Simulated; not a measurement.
# CaS (Oldhamite) (Fm-3m) in the unnamed code: notebook, part 2 of 2

The unnamed code. Earlier steps stand in the parts before.

### Step 4. Single point, HSE06, 21.60 Å³/atom (volume scaled by 0.94)

input reads:

```
crystal:
  lattice:
    - [0.0, 2.7849633071, 2.7849633071]
    - [2.7849633071, 0.0, 2.7849633071]
    - [2.7849633071, 2.7849633071, 0.0]
  atoms:
    - { symbol: Ca, position: [0.0, 0.0, 0.0] }
    - { symbol: S, position: [0.5, 0.5, 0.5] }
hamiltonian:
  xc: hse06
  pseudopotentials: { kind: paw }
kpoints:
  mp_grid: { grid: [6, 6, 6] }
scf:
  occupations: { method: fermi_dirac, width: 0.05 }
output:
  forces: true
  stress: true
  eigenvalues: true
```

Potentials or basis: unnamed-code PAW.

The program printed:

```text
Warning: output.stress: scf.convergence.dr2_threshold = 1e-7 eV (the SCF's general default) is looser than the 2e-10 eV advised for a printed stress (1e-10 eV for each atom of the cell: 2). What an SCF threshold leaves in a stress goes as its square root, and in the free energy as the threshold itself, and one threshold admits the most on a small cell: of the crystals measured, under no hybrid functional and no lock of the moments, on runs that ended without the residual-converged pass, on stresses that held no estimate of that error, the worst erred by over 100 MPa in a component at 1e-7 eV an atom and by under 5 at 1e-10. Set scf.convergence.dr2_threshold to 2e-10 eV or tighter. The threshold is an SCF's pass mark: one that does not reach it within its budget of iterations ends unconverged, or closes short of it on a stop that the run arms, and scf.convergence.dr2_threshold's page says what that costs each kind of run
Warning: output.stress: scf.exx.energy_threshold = 1e-6 eV is looser than the 2e-8 eV advised for a stress under a hybrid functional (1e-8 eV for each atom of the cell: 2). Every SCF of the exchange loop can meet its threshold on dr2 while the loop round them stops early: no threshold on dr2 bounds what that leaves in the stress. Set scf.exx.energy_threshold to 2e-8 eV or tighter. The threshold is the loop's pass mark: a loop that does not reach it within its budget of cycles ends unconverged, and scf.exx.energy_threshold's page has the law
GPUs: using 1 of 1 available (devices: 1).
Engine: dft, x86_64-unknown-linux-gnu
Pseudopotentials: kind: paw
Pseudopotential: Ca, paw, valence charge 10, recommended cutoff 420 eV (normal), Ca.paw
Pseudopotential: S, paw, valence charge 6, recommended cutoff 420 eV (normal), S.paw
Functional definition: HSE06
  parameter a = 0.25
  parameter omega = 0.11/bohr
  exchange = pbe_x - a*pbe_x_sr(omega) + a*exact_x_sr(omega)
  correlation = pbe_c
device memory: the entry about to start is reckoned to put 0.4 GiB on a device that reports 53.2 GiB free (of which the cap on the GPU budget leaves the run 18.0 GiB)
GPU FFT provider: cuFFT
GPU libraries: cuBLAS 13.8.2, cuFFT 12.4.0, cuSOLVER 12.3.4
Crystal: 2 atoms, lattice volume = 43.200 Å³
Basis set: ecut = 420 eV, 869 PW (Γ), exchange–correlation on 54×54×54 points (8 copies of the dense FFT grid, shifted against one another)
Bands: 12, of which v1, the nominal top of the filled ones, is band 8 counted from 1 (7 counted from 0)
Symmetry: 48 space group operations
Space group: Fm-3m (ITA 225), of the structure as read, at distance tolerance 3.5e-5 Å
k-points: 16 of 216
Non-local potential: Ca, projectors of the file, l = 0: 3, l = 1: 2, l = 2: 2
Non-local potential: S, projectors of the file, l = 0: 2, l = 1: 2, l = 2: 2
PAW form: soft (Blöchl's): semilocal exchange-correlation on the pseudo side does not see the compensation charge
PAW frozen core: Ca, regenerated for the run's functional, and the local potential with it (the file was generated under x = pbe(κ = 0.804, μ = 0.2195149727645171), c = pbe(β = 0.06672455060314922))
PAW frozen core: S, regenerated for the run's functional, and the local potential with it (the file was generated under x = pbe(κ = 0.804, μ = 0.2195149727645171), c = pbe(β = 0.06672455060314922))
PAW one-centre angular grid: Ca, 110 points (default); XC on 64 Gauss nodes
PAW one-centre angular grid: S, 110 points (default); XC on 64 Gauss nodes
Initial density: superposition of atomic densities (neutral atoms: chi_scale 0, normalization atom), corrected by the library's trained network
Initial wavefunctions: pseudopotential atomic-orbital guess
GPU buffer pool allocated for 19683 grid points (all kernels)
GPU transforms: local potential and band sums: pruned to the plane-wave sphere, on 25×27×27
Functional: x = pbe(κ = 0.804, μ = 0.2195149727645171), c = pbe(β = 0.06672455060314922), warm-up for x = pbe(κ = 0.804, μ = 0.2195149727645171) + 0.25 (exact − pbe) at short range (hse, ω = 0.20786987370883472 Å⁻¹), c = pbe(β = 0.06672455060314922); HSE06 as pw.x's `hse` composes it (authors' and Libxc's form: `xc: wpbeh`)
SCF iter   1: F=—  HF=-2723.209778 eV  |F-HF|=—  |Δ(HF+E_count)|=         —  Δρ=6.83e-4  dr2=2.99e-4  ethr=1.77e-3  ⟨swp⟩=2.6  Hψ=1504  notcnv=0
preconditioner: auto → none  [insulator: Δε(μ)=2.179 eV  Ē_g=16.455 eV  σ=0.050 eV  W_gap=1.00  n_scr=14 (ndim 8)  ℏωp=21.1 eV  f_vac=0.000  D(μ)=0.00/eV (n_scr^D=0)]
iter 2 solved again at ethr=9.16e-8 eV; its pass at ethr=1.87e-6 eV (dr2=1.46e-5 eV) is discarded
SCF iter   2: F=-2723.209732 eV  HF=-2723.209708 eV  |F-HF|=2.46e-5  |Δ(HF+E_count)|=   7.00e-5  Δρ=2.09e-4  dr2=1.51e-5  ethr=9.16e-8  ⟨swp⟩=3.2  Hψ=874  notcnv=0
SCF 1 stopped early in 2 iterations: F = -2723.209732 eV  dr2 = 1.51e-5
[... 14 lines left out ...]
SCF iter   4: F=—  HF=-2724.759755 eV  |F-HF|=—  |Δ(HF+E_count)|=   1.71e-4  Δρ=3.17e-4  dr2=3.70e-5  ethr=9.45e-7  ⟨swp⟩=3.5  Hψ=397  notcnv=0
SCF iter   5: F=—  HF=-2724.759747 eV  |F-HF|=—  |Δ(HF+E_count)|=   7.41e-6  Δρ=2.07e-5  dr2=9.39e-6  ethr=1.80e-7  ⟨swp⟩=2.4  Hψ=329  notcnv=0
SCF iter   6: F=—  HF=-2724.759877 eV  |F-HF|=—  |Δ(HF+E_count)|=   1.30e-4  Δρ=1.11e-4  dr2=1.00e-5  ethr=5.42e-10  ⟨swp⟩=7.2  Hψ=961  notcnv=0
SCF iter   7: F=-2724.759873 eV  HF=-2724.759873 eV  |F-HF|=3.46e-8  |Δ(HF+E_count)|=   3.87e-6  Δρ=2.07e-5  dr2=2.09e-7  ethr=5.42e-10  ⟨swp⟩=5.6  Hψ=662  notcnv=0
SCF 2 stopped early in 7 iterations: F = -2724.759873 eV  dr2 = 2.09e-7
hybrid outer 1: dexx = +6.041e-3 eV, tail = 9.19e-6 eV
GPU FFT provider: cuFFT
GPU libraries: cuBLAS 13.8.2, cuFFT 12.4.0, cuSOLVER 12.3.4
GPU buffer pool allocated for 19683 grid points (all kernels)
GPU transforms: local potential and band sums: pruned to the plane-wave sphere, on 25×27×27
Exchange kernel: α = 0.2500, screened, ω = 0.2079 Å⁻¹, Wigner–Seitz truncation, v(0) = 1046.5592 eV·Å³, q-mesh 6×6×6, nearest image of the exchange supercell L = 23.63 Å, pair-density grid 15×15×15, without the augmentation charges, whose exchange is taken in its separable form by FFT convolution over the k-point mesh (sized by the pseudopotential files, 24×24×24 at the most), smooth part of the exact exchange by density-matrix convolution in up to 2.04 GiB of GPU memory as planned if the GPU has room (build and FFT work areas not counted)
Frozen-core exchange: fock
SCF iter   1: F=—  HF=-2724.759884 eV  |F-HF|=—  |Δ(HF+E_count)|=         —  Δρ=3.80e-5  dr2=5.10e-7  ethr=2.87e-7  ⟨swp⟩=6.1  Hψ=541  notcnv=0
preconditioner: auto → none  [insulator: Δε(μ)=3.232 eV  Ē_g=11.364 eV  σ=0.050 eV  W_gap=1.00  n_scr=14 (ndim 8)  ℏωp=16.0 eV  f_vac=0.000  D(μ)=0.00/eV (n_scr^D=0)]
SCF iter   2: F=—  HF=-2724.759884 eV  |F-HF|=—  |Δ(HF+E_count)|=   1.35e-7  Δρ=1.45e-5  dr2=3.95e-8  ethr=2.33e-9  ⟨swp⟩=3.8  Hψ=427  notcnv=0
SCF iter   3: F=-2724.759884 eV  HF=-2724.759884 eV  |F-HF|=4.10e-10  |Δ(HF+E_count)|=   9.68e-8  Δρ=9.63e-7  dr2=6.28e-10  ethr=1.46e-10  ⟨swp⟩=5.8  Hψ=625  notcnv=0  defer=8
SCF 3 converged in 3 iterations: F = -2724.759884 eV  dr2 = 6.28e-10
  Residual-converged pass: ⟨swp⟩=2.9  Hψ=350  notcnv=0  max |occ|·‖R‖ = 2.4e-6 eV (tolerance 2.4e-6 eV)  dr2=6.10e-10  dr2_onsite=1.93e-11  max |Δocc| = 6.9e-26
hybrid outer 2: dexx = +1.667e-7 eV, tail = 3.70e-9 eV, Δε = 1.37e-3 eV (about 3.06e-5 eV left of the loop's levels)
hybrid SCF converged: 2 outer / 10 inner (+2 warm-up), last move |dexx| = 1.67e-7 eV, tail = 3.70e-9 eV
Stability not checked: this state was not tested for a lower state beside it, because the functional holds exact exchange (a hybrid, or Hartree-Fock), whose exchange loop this test does not read (fock_operator; see scf.lower_state_search)
Free energy (F): -2724.759884 eV
Frozen-core exchange: fock
Harris-Foulkes:  -2724.759884 eV  (|F-HF|=4.10e-10)
Internal energy: -2724.759884 eV  (E = F + TS)
E sigma→0 (E₀):  -2724.759884 eV
Fermi energy:    7.671301 eV
--- Per-component energies (eV) ---
  E_band       = -150.725385
  E_kinetic    = 388.424375
  E_local      = -792.481473  (includes V_loc(G=0)·N_el)
  E_nonlocal   = 91.407193
  E_hartree    = 260.275169
  E_xc         = -189.609645
  E_vxc        = -208.560116  (∫ρ·V_xc dr)
  E_exx        = -40.344548  (= α·E_x^exact, valence–valence)
  E_paw        = -1467.146957  (= ΣΔE_a)
  E_vpaw       = -69.376509  (= ΣTr[D̂ρ^β])
  E_aug_tail   = -0.000004  (compensation charges beyond the density's cutoff)
  E_ewald      = -975.038420
  E_core_change = -0.245574  (= ΣΔE_core)
  E_smearing   = -0.000000  (= −TS)
  E_closure    = 0.000000  (closes the sum)
  Σ components = -2724.759884   (vs F -2724.759884, Δ=-4.55e-13)
--- Forces (eV/Å), atoms counted from 1 ---
  atom   1  Ca     0.00000000     0.00000000     0.00000000
  atom   2  S      0.00000000    -0.00000000    -0.00000000
  max |Σ_I F_I| component: 2.16e-29 eV/Å
--- Stress (GPa, compression-positive) ---
        4.740590       0.000000      -0.000000
        0.000000       4.740590       0.000000
        0.000000       0.000000       4.740590
  P = ⅓ Tr σ = 4.7406 GPa (47.406 kbar)
--- Band table (eV; the first three rows and the last of 16) ---
  k-point 0: bands = ["-35.9140", "-15.4264", "-15.4264", "-15.4264", "-6.6935", "6.0556", "6.0556", "6.0556", "11.5020", "11.5020", "11.5020", "11.6995"]
  k-point 1: bands = ["-35.9097", "-15.4913", "-15.4299", "-15.4299", "-6.4489", "4.8765", "5.6286", "5.6286", "11.4906", "11.9749", "11.9749", "13.0207"]
  k-point 2: bands = ["-35.9012", "-15.6160", "-15.4369", "-15.4369", "-5.9152", "3.1526", "4.9624", "4.9624", "11.8021", "13.1379", "13.1379", "14.4930"]
  k-point 15: bands = ["-35.8913", "-15.5758", "-15.5221", "-15.5075", "-5.7822", "3.6181", "4.4022", "4.4273", "10.8433", "13.5553", "13.6614", "14.4899"]
```

It took 12 s on 1 × NVIDIA H100 80GB HBM3 with 2 threads of AMD EPYC 7R13 (Zen 3), shared host; peak memory 1.6 GiB.

Results:

```yaml
Free_energy: -2724.7599 eV
Pressure: 4.7 GPa
Band_gap_on_the_k_mesh: 3.23 eV, indirect (least direct gap 4.19 eV)
```

Caveat: the PAW data sets come from PBE, with cores solved anew for the run's functional, which leaves a small shift of forces and pressure; the thresholds are loose for stress.

### Step 5. Single point, HSE06, 22.06 Å³/atom (volume scaled by 0.96)

input: that of step 4 with these lines changed.

```diff
@@ -2,5 +2,5 @@
   lattice:
-    - [0.0, 2.7849633071, 2.7849633071]
-    - [2.7849633071, 0.0, 2.7849633071]
-    - [2.7849633071, 2.7849633071, 0.0]
+    - [0.0, 2.8045763709, 2.8045763709]
+    - [2.8045763709, 0.0, 2.8045763709]
+    - [2.8045763709, 2.8045763709, 0.0]
   atoms:
```

It took 11 s on 1 × NVIDIA H100 80GB HBM3 with 2 threads of AMD EPYC 7R13 (Zen 3), shared host; peak memory 1.6 GiB.

Results (log left out):

```yaml
Free_energy: -2724.7824 eV
Pressure: 3.1 GPa
Band_gap_on_the_k_mesh: 3.29 eV, indirect (least direct gap 4.23 eV)
```

Caveat: the PAW data sets come from PBE, with cores solved anew for the run's functional, which leaves a small shift of forces and pressure; the thresholds are loose for stress.

### Step 6. Single point, HSE06, 22.52 Å³/atom (volume scaled by 0.98)

input: that of step 5 with these lines changed.

```diff
@@ -2,5 +2,5 @@
   lattice:
-    - [0.0, 2.8045763709, 2.8045763709]
-    - [2.8045763709, 0.0, 2.8045763709]
-    - [2.8045763709, 2.8045763709, 0.0]
+    - [0.0, 2.8239188882, 2.8239188882]
+    - [2.8239188882, 0.0, 2.8239188882]
+    - [2.8239188882, 2.8239188882, 0.0]
   atoms:
@@ -19 +19,5 @@
   eigenvalues: true
+  write_density: true
+  write_potential: true
+  elf: true
+  volumetric_format: npy
```

Potentials or basis: unnamed-code PAW.

Run time: 12 s. Hardware: 1 × NVIDIA H100 80GB HBM3 with 2 threads of AMD EPYC 7R13 (Zen 3), shared host; peak memory 1.7 GiB.

The run converged. Its results:

```
Free energy            : -2724.7963 eV
Pressure               : 1.7 GPa
Band gap on the k mesh : 3.35 eV, indirect (least direct gap 4.27 eV)
```

Caveat: the PAW data sets come from PBE, with cores solved anew for the run's functional, which leaves a small shift of forces and pressure; the thresholds are loose for stress.

### Step 7. Single point, HSE06, 22.98 Å³/atom

input reads:

```
crystal:
  lattice:
    - [0.0, 2.843, 2.843]
    - [2.843, 0.0, 2.843]
    - [2.843, 2.843, 0.0]
  atoms:
    - { symbol: Ca, position: [0.0, 0.0, 0.0] }
    - { symbol: S, position: [0.5, 0.5, 0.5] }
hamiltonian:
  xc: hse06
  pseudopotentials: { kind: paw }
kpoints:
  mp_grid: { grid: [6, 6, 6] }
scf:
  occupations: { method: fermi_dirac, width: 0.05 }
output:
  forces: true
  stress: true
  eigenvalues: true
```

Wall time 12 s (1 × NVIDIA H100 80GB HBM3 with 2 threads of AMD EPYC 7R13 (Zen 3), shared host); peak memory 1.7 GiB.

It converged, with:

```yaml
Free_energy: -2724.8022 eV
Pressure: 0.4 GPa
Band_gap_on_the_k_mesh: 3.40 eV, indirect (least direct gap 4.31 eV)
```

Caveat: the PAW data sets come from PBE, with cores solved anew for the run's functional, which leaves a small shift of forces and pressure; the thresholds are loose for stress.

### Step 8. Single point, HSE06, 23.44 Å³/atom (volume scaled by 1.02)

input: that of step 7 with these lines changed.

```diff
@@ -2,5 +2,5 @@
   lattice:
-    - [0.0, 2.843, 2.843]
-    - [2.843, 0.0, 2.843]
-    - [2.843, 2.843, 0.0]
+    - [0.0, 2.8618283633, 2.8618283633]
+    - [2.8618283633, 0.0, 2.8618283633]
+    - [2.8618283633, 2.8618283633, 0.0]
   atoms:
```

It took 11 s on 1 × NVIDIA H100 80GB HBM3 with 2 threads of AMD EPYC 7R13 (Zen 3), shared host; peak memory 1.7 GiB.

Results (log left out):

```
Free energy            : -2724.8011 eV
Pressure               : -0.8 GPa
Band gap on the k mesh : 3.45 eV, indirect (least direct gap 4.34 eV)
```

Caveat: the PAW data sets come from PBE, with cores solved anew for the run's functional, which leaves a small shift of forces and pressure; the thresholds are loose for stress.

### Step 9. Single point, HSE06, 23.90 Å³/atom (volume scaled by 1.04)

input: that of step 8 with these lines changed.

```diff
@@ -2,5 +2,5 @@
   lattice:
-    - [0.0, 2.8618283633, 2.8618283633]
-    - [2.8618283633, 0.0, 2.8618283633]
-    - [2.8618283633, 2.8618283633, 0.0]
+    - [0.0, 2.8804121851, 2.8804121851]
+    - [2.8804121851, 0.0, 2.8804121851]
+    - [2.8804121851, 2.8804121851, 0.0]
   atoms:
@@ -19 +19,5 @@
   eigenvalues: true
+  write_density: true
+  write_potential: true
+  elf: true
+  volumetric_format: npy
```

Potentials or basis: unnamed-code PAW.

Run time: 11 s. Hardware: 1 × NVIDIA H100 80GB HBM3 with 2 threads of AMD EPYC 7R13 (Zen 3), shared host; peak memory 1.7 GiB.

Results (log left out):

```yaml
Free_energy: -2724.7936 eV
Pressure: -1.8 GPa
Band_gap_on_the_k_mesh: 3.49 eV, indirect (least direct gap 4.37 eV)
```

Caveat: the PAW data sets come from PBE, with cores solved anew for the run's functional, which leaves a small shift of forces and pressure; the thresholds are loose for stress.

### Step 10. Single point, HSE06, 24.36 Å³/atom (volume scaled by 1.06)

input reads:

```
crystal:
  lattice:
    - [0.0, 2.8987592541, 2.8987592541]
    - [2.8987592541, 0.0, 2.8987592541]
    - [2.8987592541, 2.8987592541, 0.0]
  atoms:
    - { symbol: Ca, position: [0.0, 0.0, 0.0] }
    - { symbol: S, position: [0.5, 0.5, 0.5] }
hamiltonian:
  xc: hse06
  pseudopotentials: { kind: paw }
kpoints:
  mp_grid: { grid: [6, 6, 6] }
scf:
  occupations: { method: fermi_dirac, width: 0.05 }
output:
  forces: true
  stress: true
  eigenvalues: true
```

It took 9.8 s on 1 × NVIDIA H100 80GB HBM3 with 2 threads of AMD EPYC 7R13 (Zen 3), shared host; peak memory 1.7 GiB.

The run converged. Its results:

- Free energy: -2724.7803 eV
- Pressure: -2.8 GPa
- Band gap on the k mesh: 3.53 eV, indirect (least direct gap 4.39 eV)

Caveat: the PAW data sets come from PBE, with cores solved anew for the run's functional, which leaves a small shift of forces and pressure; the thresholds are loose for stress.

### Step 11. Equation of state, HSE06

This step only gathers the single runs of the series.

Results:

* Equilibrium volume: 23.13 Å³/atom
* Bulk modulus: 60 GPa
* Pressure derivative of the bulk modulus: 4.1

Energy against volume, from the lowest point:
```tsv
volume (Å³/atom)	energy (meV/atom)
21.600	21.18
22.060	9.91
22.519	2.99
22.979	0.00
23.439	0.55
23.898	4.31
24.358	10.97
```

Caveat: the PAW data sets were made with another functional, which shifts forces and pressure a little. Zero-point motion and thermal expansion aren't in these numbers.

### Step 12. The runs side by side

| task | level | points for each segment of the path | gap on the mesh (eV) | pressure (GPa) |
| --- | --- | --- | --- | --- |
| band structure | HSE06 | 4 | 3.40 | 0.4 |
| band structure | PBE0 | 4 | 4.10 | 0.3 |
| equation of state | HSE06 | - | - | - |

Alike in all rows: potentials or basis unnamed-code PAW; no spin polarisation; cell as given; k mesh 6 × 6 × 6; cutoff (eV) 420; smearing fermi-dirac 0.05 eV.

Caveats: the PAW data sets come from PBE, with cores solved anew for the run's functional, which leaves a small shift of forces and pressure (some runs); the thresholds are loose for stress (some runs); the PAW data sets were made with another functional, which shifts forces and pressure a little (some runs).

Absolute energies hang on the potentials; compare differences alone.
